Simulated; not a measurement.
Field gradients of Li6TeO6 from run to run

Cell of run 1: a computed structure from the Materials Project (it need not be an observed phase).

```cif
data_Li6TeO6
_symmetry_space_group_name_H-M 'R-3:H'
_symmetry_Int_Tables_number 148
_cell_length_a 5.8195
_cell_length_b 5.8195
_cell_length_c 13.7140
_cell_angle_alpha 90.000
_cell_angle_beta 90.000
_cell_angle_gamma 120.000
loop_
_atom_site_label
_atom_site_type_symbol
_atom_site_symmetry_multiplicity
_atom_site_Wyckoff_symbol
_atom_site_fract_x
_atom_site_fract_y
_atom_site_fract_z
Li Li 18 f 0.2801 0.9221 0.4369
Te Te 3 a 0.0000 0.0000 0.0000
O O 18 f 0.3128 0.9311 0.5841
```

One atom of each set is listed; the run and its k-mesh use a cell of 13 atoms with edges of 5.67, 5.67, 5.67 Å.

All runs are DFT with the program (plane waves and PAW, scalar-relativistic unless spin–orbit coupling is named, Γ-centred meshes, Fermi–Dirac smearing where given) in this cell.

Run 1: PBE, atoms as given; 420 eV, 5×5×5 k-points, smearing 0.02 eV.
Run 2: r2SCAN, atoms as given; 500 eV, 5×5×5 k-points, smearing 0.02 eV.
Run 3: PBE with spin–orbit coupling, atoms as given; 420 eV, 5×5×5 k-points, smearing 0.02 eV.
Run 4: PBE, gradients read without the response of the cores, atoms as given; 420 eV, 5×5×5 k-points, smearing 0.02 eV.

```
run   Li V_zz (η)  Te V_zz (η)    O V_zz (η)
  1  -0.18 (0.65)  0.65 (0.00)  10.99 (0.18)
  2  -0.18 (0.61)  0.72 (0.00)  11.27 (0.18)
  3             ?            ?             ?
  4  -0.18 (0.65)  0.69 (0.00)  11.28 (0.18)
```

V_zz in 10²¹ V/m².

**Question.** Estimate the row of run 3.

**Answer.** Li: -0.18 (0.65); Te: 0.64 (0.00); O: 11.02 (0.18). It lies nearest to run 1, from whose tensors on these sites it differs by 0.03 at most (largest principal value of the difference, on O). Taken one at a time, the functional (r2SCAN with its higher cutoff) moves the tensors on these sites by up to 0.29 (largest principal value of the change, on O), the response of the cores by 0.29 (O), spin–orbit coupling by 0.03 (O).

With these PAW files V_zz is typically within 2 to 3 % of all-electron values, but misses above 10 % occur on Li. In run 2 the atoms aren't at the calculated equilibrium (largest force 0.51 eV/Å). The cell isn't the equilibrium one in run 2 (calculated pressure -5 GPa), and the entry's cell may itself be off.

Run times: 4 timed runs behind this (inputs of 13 atoms) needed 13 s to 1.7 min of wall time each, on one thread of Arm Neoverse V2. Launch command: `dft run input.yaml --threads 1 --pin off --max-ram 2560MiB --backend cpu --events-out ev --progress --plain --runs-dir out`. The hosts were shared, so the times are rough. The program was a development build.
